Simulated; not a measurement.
# OsO2 (P4_2/mnm): zero-pressure volume and bulk modulus with rPW86-PBE + rVV10

One table from this session's results is given with a row withheld; the runs are named, their logs left out.

Program: an electronic-structure code. Level of theory: DFT rPW86-PBE + rVV10 with U = 2 eV on Os 5d, scalar-relativistic, plane waves, PAW. These are calculated values, not measurements.

3 further runs of the same task are left out: 1 that didn't finish, 2 set aside as unsound or not needed. Runs told in other sessions of the task aren't counted.

### Starting point

The structure is tetragonal, space group P4_2/mnm (No. 136). The conventional cell has a = 4.497 Å, b = 4.497 Å, c = 3.188 Å, α = 90.00°, β = 90.00°, γ = 90.00°. Around Os (site symmetry mmm) lie 6 O at 1.95 to 2.02 Å. O (site symmetry m2m) is surrounded by 3 Os at 1.95 to 2.02 Å.

Coordinates:

```xyz
6
Lattice="4.4972 0.0000 0.0000 0.0000 4.4972 0.0000 0.0000 0.0000 3.1883" Properties=species:S:1:pos:R:3 pbc="T T T"
Os    0.0000    0.0000    0.0000
Os    2.2486    2.2486    1.5942
O     1.3767    1.3767    0.0000
O     0.8719    3.6253    1.5942
O     3.1205    3.1205    0.0000
O     3.6253    0.8719    1.5942
```

An earlier run on this cell at PBE+U (U_eff = 2 eV on Os 5d) gave 6.83 GPa at 10.747 Å³/atom (6×6×8 mesh), metallic, spin moments in the atoms' spheres Os 0.61, -0.61 μB. The cell is compressed at this level. The large moments point both ways and cancel.

The first run:

input.yaml reads:

```yaml
crystal:
  lattice:
    - [4.4971849976, 2.3515e-06, 0.0]
    - [2.3515e-06, 4.4971849976, 0.0]
    - [0.0, 0.0, 3.1883136163]
  atoms:
    - { symbol: Os, position: [0.0, 0.0, 0.0], spin: 0.68 }
    - { symbol: Os, position: [0.5, 0.5, 0.5], spin: -0.68 }
    - { symbol: O, position: [0.3061209588, 0.3061209588, 0.0] }
    - { symbol: O, position: [0.1938784541, 0.8061215459, 0.5] }
    - { symbol: O, position: [0.6938790412, 0.6938790412, 0.0] }
    - { symbol: O, position: [0.8061215459, 0.1938784541, 0.5] }
basis:
  ecutwfc: 420
  ecutrho_ratio: 4
kpoints:
  mp_grid: { grid: [6, 6, 8] }
hamiltonian:
  xc: { exchange: rpw86, correlation: pbe }
  dispersion: rvv10
  hubbard: { sites: [{ species: Os, l: d, u_eff: 2.0 }] }
scf:
  occupations: { method: gaussian, width: 0.05 }
  lower_state_search: "off"
output:
  forces: true
  stress: true
  eigenvalues: true
  populations: true
magnetization:
  spin_polarized: true
relax:
  f_tol: 0.02
  max_steps: 40
  cell: { stress_tol: 0.2, fix: [volume] }
checkpoint:
  read: start.run
  write: ck
  compress: false
  write_wavefunctions: false
  write_every: 100000
```

start.run holds the state of a PBE+U run on this cell.

The run is started by

```
dft run input.yaml --threads 4 --pin off --max-ram 8192MiB --backend cpu --events-out ev --progress --plain --runs-dir out
```

Among the steps run: At the given cell; Stepping to 11.659 Å³/atom; Stepping to 11.266 Å³/atom; Stepping to 11.278 Å³/atom; Volume × 0.98 of the new zero; Volume × 1.02 of the new zero; Volume × 0.96 of the new zero; Volume × 1.04 of the new zero.

One table of the session follows, with a row left open; its other results are not shown here.

It belongs to the step «Energy and pressure against volume». 

| volume (Å³/atom) | energy (meV/atom) | pressure (GPa) |
| --- | --- | --- |
| 10.827 | 14.18 | 10.49 |
| 11.053 | ? | ? |
| 11.278 | 0.00 | -0.01 |
| 11.504 | 3.29 | -4.69 |
| 11.730 | 12.92 | -8.95 |

Q: Estimate the row for volume (Å³/atom) = 11.053 from the others.

Worked estimate for «energy (meV/atom)». A straight line through the neighbours (10.827, 14.18) and (11.278, 0.00) gives 14.18 + (0.00 − 14.18) × (11.053 − 10.827) / (11.278 − 10.827) = 7.07; a parabola fitted to 3 rows on both sides gives 3.62.

As computed: energy (meV/atom): 3.57; pressure (GPa): 5.07. In «energy (meV/atom)» the line misses by +3.50 and the parabola by +0.05.

Caveats from the session: Warnings in the runs' records: filled band counts differ across k points, symmetry narrowed by occupation matrices.

Time and hardware: 9 of the runs behind this (inputs of 6 atoms) took 17 to 42 s of wall time each (median 34 s), on 4 threads of Arm Neoverse V1. For example: PBE+U fixed-volume relaxation, 23 s. The hosts were shared, so the times are rough. The program was a development build.
